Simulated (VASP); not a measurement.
Input of a VASP 6.6.1 run:

File INCAR:

```
PREC = Accurate
ENCUT = 520
EDIFF = 1E-6
ISMEAR = 0
SIGMA = 0.1
LREAL = F
LASPH = T
NELM = 100
ALGO = Normal
ISIF = 2
LWAVE = F
LCHARG = F
GGA = CA
NBANDS = 18
```

File KPOINTS:

```
regular mesh
0
Gamma
  12 12 12
```

File POSCAR:

```
BiSe
1.0
    0.0000000000      3.0080037933      3.0080037933
    3.0080037933      0.0000000000      3.0080037933
    3.0080037933      3.0080037933      0.0000000000
Bi Se
1 1
Direct
    0.0000000000      0.0000000000      0.0000000000
    0.5000000000      0.5000000000      0.5000000000
```

Potentials or basis: VASP PAW LDA potentials, release 64 (Bi_d, Se).

Run with:

```console
$ cat potpaw_LDA.64/Bi_d/POTCAR potpaw_LDA.64/Se/POTCAR > POTCAR
$ mpirun -np 1 vasp_std > vasp.out
```

Q: Predict the band gap on the k mesh.

A: None (metal or under the smearing width).

Q: Predict the pressure.

A: 0.1 GPa.

Caveat: spin-orbit coupling is left out, which moves the levels of the heavy elements.

Time and hardware: the LDA single point behind this (2 atoms in its input) took 28 s of wall time on one MPI rank of AMD EPYC 9R45 (Zen 5). The host was shared, so the time is rough.
